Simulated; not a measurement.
NaVSe2:

```
CELL_PARAMETERS angstrom
1.88153 1.08630 6.77054
-1.88153 1.08630 6.77054
0.00000 -2.17260 6.77054
ATOMIC_POSITIONS crystal
Se 0.73611 0.73611 0.73611
Se 0.26389 0.26389 0.26389
V 0.00000 0.00000 0.00000
Na 0.50000 0.50000 0.50000
```

The cell comes from a database or a generator and needn't be the stable form of this composition.

| Item | Value |
| --- | --- |
| Program | unnamed code |
| Task | single point |
| Functional | PBE |
| Potentials or basis | built-in PAW |
| Cutoff | 420 eV (not typed: the program's choice for these potentials) |
| k mesh | 8 × 8 × 8 |
| Occupations | fermi-dirac, width 0.05 eV |
| Spin | collinear spin, ferromagnetic start |
| Starting moments | [0.0, 0.0, 2.0, 0.0] μB |

On this cell: pressure 0.8 GPa; largest force 0.099 eV/Å; net moment 2.00 μB per cell; site moments Se -0.07; V +1.87; Na -0.00 μB; band gap on the k mesh none (metal or under the smearing width).

The same run follows on a disturbed copy (atoms moved at random, drawn with an rms of 0.05 Å):

```
CELL_PARAMETERS angstrom
1.88153 1.08630 6.77054
-1.88153 1.08630 6.77054
0.00000 -2.17260 6.77054
ATOMIC_POSITIONS crystal
Se 0.72537 0.75767 0.72674
Se 0.27145 0.23979 0.28109
V 0.98098 0.99919 0.01559
Na 0.49906 0.49729 0.50130
```

Task: What does the disturbed cell give?

Result: The energy (extrapolated to zero smearing) moves by +10.1 meV/atom; pressure 1.0 GPa; largest force 0.446 eV/Å; net moment 2.00 μB per cell; site moments Se -0.08, -0.07; V +1.83; Na -0.00 μB; band gap on the k mesh none (metal or under the smearing width).

Forces in eV/Å, atoms in the order of the input:
```
Se   0.196 -0.319 -0.242
Se  -0.406  0.063 -0.072
V    0.223  0.256  0.285
Na  -0.013  0.000  0.028
```

Stress tensor (GPa, compression positive):
```
 0.55  0.55  0.94
 0.55  1.03 -0.59
 0.94 -0.59  1.31
```

Time and hardware: of two timed runs behind this (PBE single point; inputs of 4 atoms), the shorter took 16 s of wall time and the longer 1.8 min, on 2 threads of Arm Neoverse V1. Launch command: `dft run input.yaml --threads 2 --pin off --max-ram 5120MiB --backend cpu --events-out ev --progress --plain --runs-dir out`. The hosts were shared with other jobs. The program was a development build.
